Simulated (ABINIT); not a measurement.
Runs of ABINIT 10.8.3 (patched build) on CaSi2. It takes space group P-3m1 (No. 164, trigonal). Conventional cell: a = 3.850 Å, b = 3.850 Å, c = 5.200 Å, α = 90.00°, β = 90.00°, γ = 120.00°. Around Ca (site symmetry -3m) lie 6 Si at 3.04 Å. Si (site symmetry 3m) is surrounded by 3 Si at 2.45 Å. Measurements of this composition are mostly on another form, of space group No. 166.

```tsv
task	level	potentials or basis	k mesh	cutoff (eV)	fine-grid cutoff	mesh quality	gap on the mesh (eV)	pressure (GPa)	largest force (eV/Å)
band structure	LDA-PZ	JTH PAW LDA v2.0	8 × 8 × 5	463	925.187 eV	not flagged	none	-	0.84
single point	PBEsol	JTH PAW PBE v2.0	10 × 10 × 6	463	925.187 eV	not flagged	none	-	0.83
band structure	LDA	PseudoDojo NC SR LDA v0.4 stringent	8 × 8 × 5	980	-	not flagged	none	-4.9	0.85
single point	r2SCAN	JTH PAW PBE v2.0	3 × 3 × 2	544	1088.46 eV	coarse	none	-1.2	(b)
band structure	LDA	JTH PAW LDA v2.0	8 × 8 × 5	463	925.187 eV	not flagged	none	-	0.84
single point	LDA	JTH PAW LDA v2.0	6 × 6 × 4	463	925.187 eV	not flagged	none	-	(a)
single point	LDA	JTH PAW LDA v2.0	3 × 3 × 2	463	925.187 eV	coarse	none	-	0.96
```

Alike in all rows: no spin polarisation; cell as given; smearing fermi-dirac 0.05 eV.

Problem. Estimate the missing entries.

Solution. (a) 0.82; (b) 1.19.

Caveats: some runs use coarse meshes; the PAW data sets were made with another functional, which shifts forces and pressure a little (some runs).

A gap of «none» marks a metal or a gap under the smearing width.

Runs at the PBE level aren't shown here.

Wall time of the runs with 3 atoms in the input: LDA single point (2 runs), 4.3 to 13 s each; PBEsol single point, 57 s; r2SCAN single point, 63 s; LDA-PZ band structure, 90 s; LDA band structure (2 runs), 91 s to 3.5 min each. They ran on one thread of Arm Neoverse V2. Launch command: `abinit run.abi > log 2>&1`. This isn't a like-for-like benchmark. The hosts were shared with other jobs, which can slow a run.
